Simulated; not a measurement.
Bulk crystal (LiPb) after relaxation:

```
CELL_PARAMETERS angstrom
2.52766 1.45934 2.06454
-2.52766 1.45934 2.06454
0.00000 -2.91869 2.06454
ATOMIC_POSITIONS crystal
Li 0.50000 0.50000 0.50000
Pb 0.00000 0.00000 0.00000
```

Miller indices refer to the conventional cell of R-3m (No. 166), a = 5.055 Å, b = 5.055 Å, c = 6.194 Å, α = 90.00°, β = 90.00°, γ = 120.00°.

The (110) slab of 5 planes, 10.1 Å thick with 15 Å of vacuum as cut; outer planes LiPb (top) and LiPb (bottom).

Theory: DFT PBE, scalar-relativistic, plane waves, PAW. Cutoff 420 eV; k points 10×7×1 on the computed 10-atom cell (Γ-centred); Gaussian smearing, width 0.10 eV; no spin polarisation. The cell repeats along c with a dipole correction in the vacuum.

With the atoms at the bulk's places:

```
Surface energy (mean of both faces) : 0.45 J/m²
Work function                       : 3.72 eV
```

(1) What changes when all atoms relax?

Slabs this thin can still miss converged surface energies by a few hundredths of a J/m² and work functions by about a tenth of an eV. The bulk's energy on two k meshes differs by as much as moves the surface energy by 0.03 J/m².

Spin-orbit coupling is left out, which matters for the bands of heavy elements.

## Answers

(1) The energy falls by 0.005 J/m² a face, and the largest move is 0.06 Å.

| Quantity | Value |
| --- | --- |
| Surface energy (mean of both faces) | 0.44 J/m² |
| Work function | 3.70 eV |

| plane (bottom to top) | atoms | spacing to next, bulk (Å) | relaxed (Å) | change (%) | rumpling (Å) |
| --- | --- | --- | --- | --- | --- |
| 1 | LiPb | 2.528 | 2.509 | -0.8 | 0.004 |
| 2 | LiPb | 2.528 | 2.541 | +0.5 | 0.094 |
| 3 | LiPb | 2.528 | 2.541 | +0.5 | 0.000 |
| 4 | LiPb | 2.528 | 2.509 | -0.8 | 0.094 |
| 5 | LiPb |  |  |  | 0.004 |

γ = (E_slab − N·E_bulk)/2A = 0.994 eV / (2 × 18.08 Å²) = 27.5 meV/Å² = 0.44 J/m², with N = 10 atoms. The cut crosses 4 bonds a cell (neighbours within 10 % of the shortest distances), so each costs 0.25 eV on this count.

Wall-clock times, where recorded: PBE cell relaxation (2 atoms), 16 s; PBE single point (2 runs, 2 to 10 atoms), 4.5 to 43 s each; PBE relaxation (10 atoms), 2.7 min. They ran on 2 threads of Arm Neoverse V1. Launch command: `dft run input.yaml --threads 2 --pin off --max-ram 5632MiB --backend cpu --events-out ev --progress --plain --runs-dir out`. This isn't a like-for-like benchmark. The hosts were shared, so the times are rough. The program was a development build.
